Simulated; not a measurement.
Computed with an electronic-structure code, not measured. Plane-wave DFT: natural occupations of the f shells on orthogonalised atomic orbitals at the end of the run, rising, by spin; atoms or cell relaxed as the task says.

```
cell
1.0
     4.2536   -4.2536    4.2536
    -4.2536    4.2536    4.2536
    -4.2536   -4.2536   -4.2536
Ce Mg O
1 15 16
Direct
  0.2500 0.7500 0.0000
  0.5070 0.7500 0.7430
  0.7500 0.7500 0.5000
  0.9930 0.0070 0.0000
  0.2500 0.0070 0.7430
  0.9930 0.7500 0.2570
  0.7500 0.2500 0.0000
  0.5070 0.0070 0.5139
  0.7639 0.0070 0.2570
  0.9930 0.2361 0.7430
  0.5070 0.4930 0.0000
  0.2500 0.2500 0.5000
  0.7361 0.4930 0.7430
  0.5070 0.2639 0.2570
  0.9930 0.4930 0.4861
  0.2500 0.4930 0.2570
  0.2500 0.0176 0.2676
  0.5176 0.0176 0.0000
  0.7500 0.0000 0.7500
  0.0000 0.2500 0.2500
  0.2500 0.2500 0.0000
  0.0000 0.0000 0.5000
  0.7500 0.5000 0.2500
  0.5000 0.2500 0.7500
  0.7500 0.2500 0.5000
  0.9824 0.4824 0.0000
  0.5176 0.7500 0.2676
  0.2500 0.4824 0.7324
  0.7500 0.7500 0.0000
  0.5000 0.5000 0.5000
  0.9824 0.7500 0.7324
  0.2500 0.7500 0.5000
```

Starting moments (μB): Ce 1; others 0.

| quantity | value |
| --- | --- |
| cell charge | 1 e |
| spin | collinear |
| scf start | searched state |
| lower state search | off |
| functional | PBE |
| wave cutoff | 420 eV |
| k mesh | 2, 2, 2 |
| k shift | 0.5, 0.5, 0.5 mesh steps |
| gaussian smearing | 0.02 eV |
| task | relax atoms |

```json
{"hubbard element": "Ce", "hubbard shell": "f", "hubbard u eff (eV)": "5"}
```

**Question.** How are the f shells occupied at the end?

**Answer.** 

| shell atom | shell element | shell spin | shell occupation 1 (e) | shell occupation 2 (e) | shell occupation 3 (e) | shell occupation 4 (e) | shell occupation 5 (e) | shell occupation 6 (e) | shell occupation 7 (e) |
| --- | --- | --- | --- | --- | --- | --- | --- | --- | --- |
| 1 | Ce | up | 0.01 | 0.01 | 0.01 | 0.03 | 0.03 | 0.03 | 0.99 |
| 1 | Ce | down | 0 | 0.01 | 0.01 | 0.01 | 0.03 | 0.03 | 0.03 |

Caveats: open f or d shells may hold a state above the lowest; the supercell is small; a known weakness of the program can leave open 4f or 5f shells on a higher state.

Time and hardware: 5 timed runs behind this took 0.6 to 7.9 s of wall time each (median 2.3 s), on 8 threads of Arm Neoverse V1. Among them: PBE single point (32 atoms), 1.9 s; PBE cell relaxation (2 atoms), 2.3 s; PBE phonon run, 4.3 s; PBE+U relaxation (32 atoms), 7.9 s. Launch command: `dft run input.yaml --threads 8 --pin off --max-ram 16384MiB --backend cpu --events-out ev --progress --plain --runs-dir out`. Each time covers all that its run computed. The hosts were shared, so the times are rough. The program was a development build.
